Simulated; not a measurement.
## BaSi2: strain and displacement

```xyz
3
Lattice="4.0470 0.0000 0.0000 -2.0235 3.5048 0.0000 0.0000 0.0000 5.3300" Properties=species:S:1:pos:R:3 pbc="T T T"
Ba    0.0000    0.0000    0.0000
Si    0.0000    2.3365    2.3026
Si    2.0235    1.1683    3.0274
```

Atom numbers follow the list: Ba1, Si2, Si3.

The conventional cell has a = 4.047 Å, b = 4.047 Å, c = 5.330 Å, α = 90.00°, β = 90.00°, γ = 120.00°. Ba (atom 1) has 6 Si at 3.28 Å as nearest neighbours. Si (atom 2) is surrounded by 3 Si at 2.45 Å.

The cell comes from COD entry 1527353, which wasn't checked; take it as a given geometry.

No spin–orbit coupling, which matters for the heavy atoms here.

Method: DFT, LDA, all-electron LAPW, scalar-relativistic.

Numerical set-up: a Γ-centred 12×12×8 k mesh, Fermi–Dirac smearing of 0.08 eV, basis error target 1 meV/atom, no spin polarisation.

The unchanged cell is at -2.63 GPa.

In a metal, stresses and small energies carry noise from the k mesh.

x, y and z are the Cartesian axes of the cell as listed; fractional coordinates follow a strain, and an engineering shear is twice the off-diagonal strain component.

Q: With this change (equal xy, yz and zx engineering shear strains of -2 %), what becomes of the energy and stress and forces?

A: Energy change +3 meV/atom; stress change (xx, yy, zz, yz, xz, xy) -0.42, 0.52, 0.07, 1.01, 0.55, 0.44 GPa, compression positive; change of the force on Si2 (0.007, -0.041, 0.001) eV/Å.

Q: With this change (equal xy, yz and zx engineering shear strains of -1 %), what becomes of the energy and stress and forces?

A: Energy change under 1 meV/atom; stress change (xx, yy, zz, yz, xz, xy) -0.21, 0.24, 0.02, 0.50, 0.28, 0.22 GPa, compression positive; change of the force on Si2 (0.005, -0.021, 0.000) eV/Å.

Q: With this change (equal xy, yz and zx engineering shear strains of +1 %), what becomes of the energy and stress and forces?

A: Energy change under 1 meV/atom; stress change (xx, yy, zz, yz, xz, xy) 0.22, -0.20, 0.02, -0.49, -0.28, -0.23 GPa, compression positive; change of the force on Si2 (-0.007, 0.022, 0.000) eV/Å.

With equal xy, yz and zx engineering shear strains of +2 %: energy change +3 meV/atom; stress change (xx, yy, zz, yz, xz, xy) 0.45, -0.35, 0.07, -0.98, -0.57, -0.45 GPa, compression positive; change of the force on Si2 (-0.018, 0.045, 0.001) eV/Å.

Time and hardware: 5 timed runs behind this (inputs of 3 atoms) took 29 to 95 s of wall time each (median 93 s), on one thread of Intel Xeon 6975P-C (Granite Rapids). Launch command: `dft run input.yaml --threads 1 --pin off --max-ram 4096MiB --backend cpu --events-out ev --progress --plain --runs-dir out`. The hosts were shared with other jobs. The program was a development build.
